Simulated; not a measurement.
Crystal: Ti3Sn.

```
Sn Ti
1.0
     4.15693    0.00000    0.00000
     0.00000    4.15693    0.00000
     0.00000    0.00000    4.15693
Sn Ti
1 3
Direct
  0.99729 0.99839 0.98779
  0.00525 0.49918 0.50469
  0.50867 0.00175 0.49692
  0.50118 0.50941 0.99416
```

The cell comes from a database or a generator and needn't be the stable form of this composition.

The cell isn't the ideal one: atoms moved at random, drawn with an rms of 0.05 Å.

A run of the program on this cell left the log below. Logs are shortened: lines on timing, memory, paths and dates and some standing lists are left out, and cuts for length are marked.

```text
Warning: RAYON_NUM_THREADS=2 ignored (pool sized by the plan → 2); use --threads N
Sn: projections on atomic orbitals take those of the free atom 1s2 2s2 2p6 3s2 3p6 3d10 4s2 4p6 4d10 5s2 5p2, of charge +0.00 (hamiltonian.pseudopotentials.projection_atoms)
Ti: projections on atomic orbitals take those of the free atom 1s2 2s2 2p6 3s2 3p6 3d2 4s2, of charge +0.00 (hamiltonian.pseudopotentials.projection_atoms)
LAPW: plane waves up to 7.753 Å⁻¹, error target 1.0e-3 eV per atom; small_component_spin mean_spin; Ti in spheres of 1.413 Å, 12 of its electrons in bands, Dirac shells []; Sn in spheres of 1.466 Å, 22 of its electrons in bands, Dirac shells [] (how accurate: hamiltonian.pseudopotentials.lapw.basis_error, Limitations)
Engine: dft, aarch64-unknown-linux-gnu
Pseudopotentials: kind: all_electron
Pseudopotential: Sn, LAPW, valence charge 22, lapw/all_electron/scalar/gaussian/Sn, Koelling and Harmon's equation, gaussian nucleus
Pseudopotential: Ti, LAPW, valence charge 12, lapw/all_electron/scalar/gaussian/Ti, Koelling and Harmon's equation, gaussian nucleus
Functional definition: PBEsol
  exchange = pbesol_x
  correlation = pbesol_c
Crystal: 4 atoms, lattice volume = 71.832 Å³
Basis set: ecut = 229.03985944098193 eV, 587 PW (Γ), exchange–correlation at level 2
Bands: 35, of which v1, the nominal top of the filled ones, is band 29 counted from 1 (28 counted from 0)
Symmetry: 1 space group operations
Space group: P1 (ITA 1), of the structure as read, at distance tolerance 4.2e-5 Å
k-points: 172 of 343 (time reversal used)
Non-local potential: Sn, projectors of the file, none
Non-local potential: Ti, projectors of the file, none
Initial density: superposition of atomic densities (chi_scale 0.1, normalization cell, long waves kept (reshape's long-wave potential 0.00 eV rms))
[... 20 lines left out ...]
Harris-Foulkes:  -237638.969101 eV  (|F-HF|=1.02e-7)
Internal energy: -237638.925845 eV  (E = F + TS)
E sigma→0 (E₀):  -237638.947473 eV
Entropy (-TS):   -0.043255 eV (-10.814 meV/atom)
Fermi energy:    15.352236 eV
--- Per-component energies (eV) ---
  E_band       = -1056.229479
  E_kinetic    = 246972.678239
  E_xc         = -7789.773467
  E_electrostatic = -476821.830618  (all electrons and nuclei)
  E_smearing   = -0.043255  (= −TS)
  E_closure    = 0.000000  (closes the sum)
  E_atoms      = -237611.862813  (free atoms, spherical and without spin; not in F)
  Σ components = -237638.969100   (vs F -237638.969100, Δ=0.00e0)
  Basis errors (estimates in eV, not in F): energy 1.6e-4 per atom: plane waves 1.2e-4 (6.5e-5 summed), levels above the bands 1.4e-18, relativity 6.0e-9, radial functions 3.2e-5, core shells 4.9e-8; eigenvalues (radial functions only) 6.8e-7; not estimated: angular momenta, meshes, grids; target (lapw.basis_error) 1.0e-3; muffin-tin radii Ti 1.413 Å, Sn 1.466 Å
--- Forces (eV/Å), atoms counted from 1 ---
  atom   1  Sn     0.27717884     0.19861115     0.43254274
  atom   2  Ti    -0.04569990     0.10414484    -0.39020941
  atom   3  Ti    -0.26780011     0.00793185    -0.07595025
  atom   4  Ti     0.03632006    -0.31069250     0.03360672
  max |Σ_I F_I| component: 1.02e-5 eV/Å
--- Stress (GPa, compression-positive) ---
       -3.524693       0.022392       0.076306
        0.022392      -3.473484      -0.023580
        0.076306      -0.023580      -3.478629
  P = ⅓ Tr σ = -3.4923 GPa (-34.923 kbar)
--- Band table (eV; the first three rows and the last of 172) ---
  k-point 0: bands = ["-113.3568", "-69.1921", "-69.1918", "-69.1917", "-41.2112", "-41.1014", "-41.1006", "-17.7445", "-17.7440", "-17.7438", "-17.5620", "-17.5618", "-17.5612", "-17.2498", "-17.2492", "-17.2477", "-5.5731", "-5.5730", "-5.5711", "-5.5711", "-5.5707", "5.7352", "12.3359", "13.5371", "13.5495", "14.2137", "14.2247", "14.2312", "14.9575", "14.9621", "14.9705", "16.8586", "16.8596", "16.8639", "18.0875"]
  k-point 1: bands = ["-113.3568", "-69.1921", "-69.1918", "-69.1917", "-41.2063", "-41.1058", "-41.1008", "-17.7338", "-17.7333", "-17.7301", "-17.5690", "-17.5660", "-17.5599", "-17.2689", "-17.2559", "-17.2552", "-5.5711", "-5.5705", "-5.5693", "-5.5692", "-5.5678", "5.9057", "12.2748", "12.9828", "13.7108", "13.9674", "13.9791", "14.2947", "15.0884", "15.1043", "15.2142", "16.7463", "17.1247", "17.1268", "17.9365"]
  k-point 2: bands = ["-113.3568", "-69.1922", "-69.1918", "-69.1917", "-41.1933", "-41.1187", "-41.1007", "-17.7060", "-17.7056", "-17.6942", "-17.5828", "-17.5783", "-17.5625", "-17.3155", "-17.2730", "-17.2724", "-5.5700", "-5.5668", "-5.5650", "-5.5649", "-5.5564", "6.3710", "11.2194", "13.0614", "13.5621", "13.5737", "14.1960", "14.4585", "15.3662", "15.3784", "15.5665", "16.4717", "17.2944", "17.2997", "17.5042"]
  k-point 171: bands = ["-113.3568", "-69.1921", "-69.1918", "-69.1917", "-41.1708", "-41.1337", "-41.1077", "-17.7173", "-17.6816", "-17.6733", "-17.6137", "-17.5435", "-17.5097", "-17.4487", "-17.2780", "-17.2464", "-5.5679", "-5.5652", "-5.5642", "-5.5569", "-5.5431", "7.1289", "10.4894", "12.6036", "13.1363", "13.6701", "14.7273", "14.8665", "15.3568", "15.4515", "15.7137", "16.5001", "16.7541", "17.0335", "17.2196"]
--- Löwdin populations: 4 sites ---
  site symbol       q [e]
     0     Sn     50.7140
     1     Ti     21.6609
     2     Ti     21.6607
     3     Ti     21.6602
  spilling = 0.002622 (of n_electrons = 116.000000)
```

Q: What input gives this log?

A: Single point with PBEsol, no spin polarisation. The files as run (others can give the same):

input.yaml
```yaml
crystal:
  lattice:
    - [4.15692889, 0.0, 0.0]
    - [0.0, 4.15692889, 0.0]
    - [0.0, 0.0, 4.15692889]
  atoms:
    - { symbol: Sn, position: [-0.002712, -0.001615, -0.012211] }
    - { symbol: Ti, position: [0.005248, 0.499181, 0.504693] }
    - { symbol: Ti, position: [0.50867, 0.001754, 0.496923] }
    - { symbol: Ti, position: [0.501183, 0.509412, -0.005841] }
kpoints:
  mp_grid: { grid: [7, 7, 7] }
scf:
  occupations: { method: fermi_dirac, width: 0.05 }
hamiltonian:
  xc: pbesol
  pseudopotentials: { kind: all_electron, lapw: { basis_error: 0.001 } }
output:
  forces: true
  stress: true
  eigenvalues: true
  populations: true
```

Potentials or basis: all-electron LAPW, scalar-relativistic.
Run with:
```bash
$ dft run input.yaml --threads 2 --pin off --max-ram 8192MiB --backend cpu --events-out ev --progress --plain --runs-dir out
```

Time and hardware: the PBEsol single point behind this (4 atoms in its input) needed 2 min of wall time on 2 threads of Arm Neoverse V2, with a peak memory of 0.91 GiB. The host was shared, so the time is rough. The program was a development build.
